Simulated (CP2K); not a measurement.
**K: equation of state with PBE**

Crystal: K.

```xyz
1
Lattice="4.7968 0.0000 0.0000 2.3984 4.1542 0.0000 2.3984 1.3847 3.9166" Properties=species:S:1:pos:R:3 pbc="T T T"
K     0.0000    0.0000    0.0000
```

This isn't the form of K at room conditions, which is bcc.

```
Program                             : CP2K 2026.2
Task                                : equation of state
Functional                          : PBE
Potentials or basis                 : POTENTIAL_UZH K GTH-PBE-q9; TZVP-MOLOPT-PBE-GTH basis
Density cutoff                      : 6123 eV
k mesh                              : 7 × 7 × 7
Occupations                         : fermi-dirac, width 0.05 eV
Spin                                : no spin polarisation
SCF solver                          : diagonalisation with k points
Quickstep method                    : GPW
EPS_DEFAULT                         : 1.0E-10
EPS_SCF                             : 1.0E-6
MAX_SCF                             : 100
SCF_GUESS                           : ATOMIC
k points reduced by the point group : yes
Mesh centred on Gamma               : yes
CHOLESKY                            : OFF
EPS_EIGVAL                          : 1.0E-7
MIXING METHOD                       : BROYDEN_MIXING
MIXING ALPHA                        : 0.4
NBUFFER                             : 8
NGRIDS                              : 5
Basis sets                          : K TZVP-MOLOPT-PBE-GTH-q9
Potentials                          : K GTH-PBE-q9 of POTENTIAL_UZH
ADDED_MOS                           : [8]
REL_CUTOFF (Ry)                     : 60 Ry
MIXING BETA (1/bohr)                : 1.5 1/bohr
CUTOFF of the grids                 : 450 Ry
```

```json
{
  "Equilibrium volume": "73.36 Å³/atom (rough: see the caveat)",
  "Bulk modulus": "3.6 GPa (rough)"
}
```

Energy against volume, from the lowest point:
```tsv
volume (Å³/atom)	energy (meV/atom)
73.363	0.00
74.924	0.36
76.485	1.40
78.046	3.04
79.607	5.24
81.167	7.95
82.728	11.11
```

All runs of the series together: 95 s on 1 thread of Arm Neoverse V1 (shared host).

Caveat: the minimum lies near or beyond the end of the volumes run; the basis of atomic orbitals isn't converged, which shifts pressures, moduli and gaps.
